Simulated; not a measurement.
# PtSe2 (Sudovikovite) (P-3m1): equation of state

How stiff is PtSe2 (Sudovikovite) in PBE, and what volume does it want? The cell is scaled to several volumes.

Everything below comes from runs of the program. Logs are shortened: lines on timing, memory, paths and dates and some standing lists are left out, and cuts for length are marked.

### Step 1. The crystal as given

Symmetry: P-3m1, No. 164, trigonal system. Conventional cell: a = 3.724 Å, b = 3.724 Å, c = 5.062 Å, α = 90.00°, β = 90.00°, γ = 120.00°. Pt (site symmetry -3m) has 6 Se at 2.49 Å as nearest neighbours. Se (site symmetry 3m) is surrounded by 3 Pt at 2.49 Å.

### Step 2. Equation of state, PBE

Potentials or basis: all-electron LAPW, scalar-relativistic.

This step only gathers the single runs of the series.

What came out:

```yaml
Equilibrium_volume: "21.46 Å³/atom (rough: see the caveat)"
Bulk_modulus_at_fixed_shape_and_positions: 111 GPa (rough)
```

Energy against volume, from the lowest point:
```tsv
volume (Å³/atom)	energy (meV/atom)
19.049	118.47
19.455	78.64
19.860	48.05
20.265	25.72
20.671	10.77
21.076	2.43
21.481	0.00
```

Caveat: the minimum lies near or beyond the end of the volumes run; the cell was scaled at fixed shape and fractional positions, which overstates the stiffness of a crystal with free parameters, most of all of layers and chains.

Timing: the PBE equation of state behind this (3 atoms in its input) needed 4.2 min of wall time on 2 threads of Intel Xeon at 2.5 GHz (Skylake/Cascade Lake). The host was shared, so the time is rough. The program was a development build.
